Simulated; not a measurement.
## LaAl₂Ge₂: energy above given cell and pressure against volume ratio

Plane-wave density functional theory, PAW datasets, Gaussian smearing 0.05 eV: equation of state, the given cell scaled in volume with shape and atoms relaxed at each volume. The results are calculated, by an electronic-structure code.

The cell before it is scaled or strained (space group P-3m1, No. 164):
```
LaAl2Ge2
1.0
      4.2769     0.0000     0.0000
     -2.1384     3.7039     0.0000
      0.0000     0.0000     7.0859
La Al Ge
1 2 2
Direct
  0.00000 0.00000 0.00000
  0.33330 0.66670 0.63520
  0.66670 0.33330 0.36480
  0.33330 0.66670 0.27270
  0.66670 0.33330 0.72730
```

Settings of every row: paw set soft_2; functional r2SCAN; spin treatment none; moment partition spheres; spin axis none; wave cutoff 500 eV; k mesh 8x8x4; symmetry use detected.

Atom hubbard u: 0 on all atoms.

| row | volume ratio | V (Å³/atom) | energy above given cell (meV per atom) | pressure (GPa) |
| --- | --- | --- | --- | --- |
| 1 | 0.96 | 21.552 | 9.21 | 3.384 |
| 2 | 0.98 | 22.001 | 2.24 | 1.611 |
| 3 | 1 | 22.45 | 0 | 0.018 |
| 4 | 1.02 | 22.899 | 2.03 | -1.397 |
| 5 | 1.04 | 23.348 | ? | ? |
| 6 | 1.07 | 24.021 | 22.43 | -4.256 |

Question: what energy above given cell and pressure should row 5 give?

Worked fit of energy above given cell. Take u = (V_r/V)^(2/3) − 1 with V_r = 22.45 Å³ an atom, which is twice the finite (Eulerian) strain; such expansions in the strain, on which the Birch-Murnaghan equation of state is built, carry the rest volume and the bulk modulus. The shown rows have u = 0.02759, 0.01356, 0, -0.01311, -0.04409. Least squares give energy above given cell = 0.042 + 7.89 × u + 11704.7 × u² meV per atom; a straight line predicts inner rows, each left out in turn, worse (root mean square 7.3 against 0.11 meV per atom). The rows lie off it by 0.04, -0.06, -0.04, 0.08, -0.02 (root mean square 0.052 meV per atom). Its lowest point lies at u = -0.0003, or V = 22.46 Å³ an atom, and the curvature there gives the bulk modulus with shape and atoms relaxed, B = (4/9)(1 + u)² E″(u)/V = 74.2 GPa. The withheld row has u = -0.02581, so the fit gives 0.042 + 7.89 × (-0.02581) + 11704.7 × (-0.02581)² = 7.64 meV per atom.

The calculation gave 7.79 meV per atom. The fit lies 0.15 meV per atom (1.9 % of the value, 0.67 % of the column's range) below it; its largest miss of a shown row is 0.08 meV per atom.

Worked fit of pressure. Take u = (V_r/V)^(2/3) − 1 with V_r = 22.45 Å³ an atom, which is twice the finite (Eulerian) strain; such expansions in the strain, on which the Birch-Murnaghan equation of state is built, carry the rest volume and the bulk modulus. The shown rows have u = 0.02759, 0.01356, 0, -0.01311, -0.04409. Least squares give pressure = 0.0185 + 112.398 × u + 350.08 × u² GPa; a straight line predicts inner rows, each left out in turn, worse (root mean square 0.22 against 0.0041 GPa). The rows lie off it by -0.002, 0.004, -0.001, -0.002, 0.001. The pressure vanishes at u = -0.0002, or V = 22.46 Å³ an atom, and there the bulk modulus with shape and atoms relaxed is B = −V dP/dV = (2/3)(1 + u) dP/du = 74.8 GPa. The withheld row has u = -0.02581, so the fit gives 0.0185 + 112.398 × (-0.02581) + 350.08 × (-0.02581)² = -2.649 GPa.

The calculation gave -2.64 GPa. The fit lies 0.009 GPa (0.12 % of the column's range) below it; its largest miss of a shown row is 0.004 GPa.

Wall times with 5 atoms in the input, where recorded: r2SCAN fixed-volume relaxation (5 runs), 14 to 19 s each; r2SCAN single point, 35 s. They ran on 4 threads of Arm Neoverse V1. Launch command: `dft run input.yaml --threads 4 --pin off --max-ram 8192MiB --backend cpu --events-out ev --progress --plain --runs-dir out`. Each time covers all that its run computed. The hosts were shared with other jobs. The program was a development build.
